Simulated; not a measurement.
**Notes on TiCl₂**

```
Ti Cl
1.0
     3.59332    0.00000    0.00000
    -1.79666    3.11191    0.00000
     0.00000    0.00000    5.92832
Ti Cl
1 2
Direct
  0.00000 0.00000 0.00000
  0.33333 0.66667 0.25000
  0.66667 0.33333 0.75000
```

Level: PBE0, collinear spin; 420 eV; 6×6×3 Γ-centred mesh; fermi-dirac occupations (width 0.1 eV); the program, fixed geometry.

Magnetic state (reached from a saved solution, and it need not be the lowest): Ti1 up.

**Formation energy.** -1.81 eV an atom against the elements' usual phases (free molecules for gases, crystals otherwise, with no correction for O₂ or N₂), so it is bound against them; other compounds may still compete. Relaxing would lower it.
**Electronic structure.** The gap on the k mesh is 2.82 eV; the mesh may miss the band edges, so the true gap of this level can be smaller.
**Forces.** The largest is on Cl3 (and as large on other atoms): 0.43 eV/Å, components (0.00, 0.00, 0.43). It makes 54° with the line to a nearest neighbour, Ti1 at 2.55 Å.
**Contacts.** Ti–Cl at 2.55 Å: least valence density 0.27 e/Å³ and ELF 0.10 there. Both are smooth PAW fields, read partly inside the augmentation spheres.
**Charges.** Bader charges in e: Ti +1.51, Cl -0.76. In the mean Ti gives up most and Cl takes most.
**Stress.** The pressure is 1.1 GPa (compression positive), so with the atoms held at these fractions the cell would first expand. The principal stresses -0.9, 2.1, 2.1 GPa differ, so its shape would change too.
**Moments.** Ti1 +1.76 μB of spin moment in Bader basins; net size 2.00 μB a cell.

Origin: a database entry at a rescaled volume. Caveats: an odd or shifted mesh can miss the band edges, so this level's true gap may be smaller; the exchange threshold is loose for a stress; the SCF threshold is loose for a stress.

Time and hardware: the run behind this (3 atoms in its input) took 2.1 min on 2 threads (processor not recorded). The program was a development build.
